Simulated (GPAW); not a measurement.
The system is MgSe.

```
CELL_PARAMETERS angstrom
0.00000 2.96893 2.96893
2.96893 0.00000 2.96893
2.96893 2.96893 0.00000
ATOMIC_POSITIONS crystal
Se 0.75000 0.75000 0.75000
Mg 0.00000 0.00000 0.00000
```

The cell comes from a database or a generator and needn't be the stable form of this composition.

```yaml
Program: GPAW 26.7.0
Task: relaxation of cell and atoms
Functional: PBE
Potentials_or_basis: GPAW PAW data sets (gpaw-data 1.2.1)
Cutoff: 800 eV
Basis: pw
k_mesh: 8 × 8 × 8
Occupations: fermi-dirac, width 0.05 eV
Spin: no spin polarisation
```

At the start: pressure 1.4 GPa; volume 26.17 Å³/atom.

**Question.** How do energy, volume and symmetry change on relaxing?

**Answer.** Over 3 steps the energy falls by 3.2 meV/atom and the volume is 26.91 Å³/atom (+2.8 %); space group F-43m (No. 216, to 0.05 Å).

Step by step:
| step | energy change (eV) | largest force (eV/Å) | pressure (GPa) | volume (Å³) |
| --- | --- | --- | --- | --- |
| 1 | 0.0000 | 0.0000 | 1.36 | 52.34 |
| 2 | -0.0020 | 0.0000 | 1.12 | 52.59 |
| 3 | -0.0063 | 0.0000 | 0.03 | 53.81 |

Final structure:
```cif
data_structure
_symmetry_space_group_name_H-M 'P 1'
_symmetry_Int_Tables_number 1
_cell_length_a 4.2378
_cell_length_b 4.2378
_cell_length_c 4.2378
_cell_angle_alpha 60.000
_cell_angle_beta 60.000
_cell_angle_gamma 60.000
_cell_volume 53.81
loop_
_atom_site_label
_atom_site_type_symbol
_atom_site_fract_x
_atom_site_fract_y
_atom_site_fract_z
_atom_site_occupancy
Se1 Se 0.75000 0.75000 0.75000 1
Mg1 Mg 0.00000 0.00000 0.00000 1
```

Caveat: the real-space grid changes only in steps as the cell moves.

Time and hardware: the PBE cell relaxation behind this (2 atoms in its input) took 50 s on one thread of Arm Neoverse V2. The host was shared with other jobs, which can slow a run.
